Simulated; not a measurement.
Runs of the program on AlAs. The structure is cubic, space group F-43m (No. 216). The conventional cell has a = 5.661 Å, b = 5.661 Å, c = 5.661 Å, α = 90.00°, β = 90.00°, γ = 90.00°. As (site symmetry -43m) is surrounded by 4 Al at 2.45 Å. Al (site symmetry -43m) has 4 As at 2.45 Å as nearest neighbours.

```csv
task,level,potentials or basis,cell,k mesh,cutoff (eV),basis error allowed,mesh quality,gap on the mesh (eV),pressure (GPa)
band structure,r2SCAN,"all-electron LAPW, scalar-relativistic",as given,8 × 8 × 8,257,0.001 eV/atom,not flagged,1.80,0.7
single point,PBE,all-electron PAW datasets made for the crystal,as given,4 × 4 × 4,180,-,coarse,(b),2.9
single point,HSE06,all-electron PAW datasets made for the crystal,as given,4 × 4 × 4,340,-,coarse,2.09,(a)
single point,PBE0,all-electron PAW datasets made for the crystal,as given,4 × 4 × 4,340,-,coarse,(c),1.1
relaxation of cell and atoms,PBEsol,"all-electron LAPW, scalar-relativistic",relaxed,8 × 8 × 8,-,0.001 eV/atom,not flagged,1.34,0.0
```

Alike in all rows: no spin polarisation; smearing fermi-dirac 0.05 eV.

Problem. Estimate the missing entries.

Solution. (a) 1.2; (b) 1.42; (c) 2.77.

Caveats: some runs use coarse meshes.

A k mesh can miss the band edges, and the runs leave out spin-orbit coupling on As.

The runs don't all hold the same shells in valence.

Wall times with 2 atoms in the input: PBE single point, 11 s; PBEsol cell relaxation, 24 s; r2SCAN band structure, 45 s; HSE06 single point, 1.9 min; PBE0 single point, 2.1 min. They ran on one thread of Arm Neoverse V1 or Intel Xeon at 2.5 GHz (Skylake/Cascade Lake). This isn't a like-for-like benchmark. The hosts were shared with other jobs. The program was a development build.
